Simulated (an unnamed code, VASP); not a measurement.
BAs: VASP beside the unnamed code

Contents of INCAR:

```
SYSTEM = BAs
ALGO = Normal ; EDIFF = 1E-6
ENCUT = 520 ; GGA = PE
ISIF = 2 ; ISMEAR = 0
LASPH = .TRUE. ; LCHARG = .FALSE.
LREAL = .FALSE. ; LWAVE = .FALSE.
NBANDS = 11 ; NELM = 100
PREC = Accurate ; SIGMA = 0.1
```

KPOINTS

```
k-points
0
G
  8 8 8
  0 0 0
```

POSCAR

```
BAs
1.0
    2.9615898343      0.0000000000      0.0000000000
   -1.4721633494      2.5697761419      0.0000000000
   -0.7447132424     -1.2848880709      3.5691298545
B As
1 1
Direct
    0.9796430000      0.9834990000      0.0018060000
    0.6685060000      0.3323850000      0.9849990000
```

Input for the unnamed code:

```yaml
crystal:
  lattice:
    - [2.9615898343, 0.0, 0.0]
    - [-1.4721633494, 2.5697761419, 0.0]
    - [-0.7447132424, -1.2848880709, 3.5691298545]
  atoms:
    - { symbol: B, position: [0.979643, 0.983499, 0.001806] }
    - { symbol: As, position: [0.668506, 0.332385, 0.984999] }
basis:
  ecutwfc: 420
kpoints:
  mp_grid: { grid: [8, 8, 8] }
hamiltonian:
  xc: pbe
scf:
  occupations: { method: gaussian, width: 0.1 }
output:
  forces: true
  stress: true
  eigenvalues: true
```

Alike in both runs: task single point; functional PBE; k mesh 8 × 8 × 8; occupations gaussian, width 0.1 eV; no spin polarisation.

|  | VASP | unnamed code |
| --- | --- | --- |
| version | VASP 6.6.1 | unnamed code |
| potentials or method | VASP PAW PBE potentials, release 64 (B, As) | scalar-relativistic, plane waves, PAW |
| plane-wave cutoff (eV) | 520 | 420 |
| valence electrons in the cell | 8 | 18 |

```tsv
	VASP	unnamed code	unnamed code less VASP
gap on the k mesh at the Fermi level (eV)	none	none	-
pressure (GPa)	79.7	77.1	-2.54
largest component of the traceless stress (GPa)	75.68	73.11	-2.567
rms of the force components (eV/Å)	2.659	2.608	-0.0511
```

Atom by atom the forces differ by 0.052 eV/Å (rms over components). A gap of «none» marks a metal or a gap that the smearing closes. The two sets of potentials don't hold the same shells in valence.

Caveats: the cell as given lies far from equilibrium; so large a pressure means that the cell lies far from this level's equilibrium, or that cutoff or potentials fall short (VASP); forces of over 1 eV/Å show positions far from the minimum, so gaps and moduli don't describe the material at rest.

Time and hardware:

- unnamed code: 27 s of wall time on 1 thread (processor not recorded), started by `dft run input.yaml --threads 1 --pin off --max-ram 1331MiB --backend cpu --events-out ev --progress --plain --runs-dir out`.

Each time is that of a single run on a host shared with other jobs, which can slow it. A time includes anything else that the run computed. The unnamed code was a development build. These times show the scale of the cost.
